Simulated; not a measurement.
From the elastic tensor of Sn2Pt at 6 GPa (stress–strain coefficients) to moduli and sound speeds

Method: DFT PBEsol, scalar-relativistic, plane waves, PAW. Plane waves to 420 eV; Γ-centred k mesh 12×12×12; Fermi-Dirac smearing of 0.15 eV. No spin polarisation.

The structure is cubic, space group Fm-3m (No. 225). Conventional cell: a = 6.351 Å, b = 6.351 Å, c = 6.351 Å, α = 90.00°, β = 90.00°, γ = 90.00°. Around Sn (site symmetry -43m) lie 4 Pt at 2.75 Å. Around Pt (site symmetry m-3m) lie 8 Sn at 2.75 Å.

In a metal, frequencies and elastic constants depend on the k mesh and the smearing, soft modes and shear constants most. Spin–orbit coupling is left out, which can shift energies with elements as heavy as these. Other phases may be more stable at this pressure.

Relaxed-ion constants (GPa, on the Cartesian axes of the calculation):
C11 = 180.7, C12 = 114.0, C13 = 114.0, C22 = 180.7, C23 = 114.0, C33 = 180.7, C44 = 24.6, C55 = 24.6, C66 = 24.6 GPa; the others vanish.

Density 11.215 g/cm³; 3 atoms in 64.04 Å³.

The values that follow are for a polycrystal of randomly turned grains, by Hill's mean where one number stands.

With S = C⁻¹: B_V = (C11+C22+C33+2(C12+C13+C23))/9, G_V = (C11+C22+C33−C12−C13−C23+3(C44+C55+C66))/15, 1/B_R = S11+S22+S33+2(S12+S13+S23), 15/G_R = 4(S11+S22+S33−S12−S13−S23)+3(S44+S55+S66); Hill is their mean. Then v_l = √((B+4G/3)/ρ), v_t = √(G/ρ), v_m = [(2/v_t³+1/v_l³)/3]^(−1/3) and Θ = (ħ/k_B)·v_m·(6π²n/V)^(1/3) for n atoms in the volume V; E = 9BG/(3B+G), ν = (3B−2G)/(2(3B+G)) and A^U = 5G_V/G_R + B_V/B_R − 6.

```
Bulk modulus, Voigt / Reuss / Hill          : 136.3 / 136.3 / 136.3 GPa
Shear modulus, Voigt / Reuss / Hill         : 28.1 / 27.5 / 27.8 GPa
Young's modulus                             : 78 GPa
Poisson ratio                               : 0.404
Pugh ratio B/G                              : 4.90
Universal anisotropy index                  : 0.11
Longitudinal and transverse sound speeds    : 3931 and 1574 m/s
Debye temperature from the mean sound speed : 191 K
```

Cost: 1 run of about 3.2 core-minutes, on Arm Neoverse V2 (shared hosts).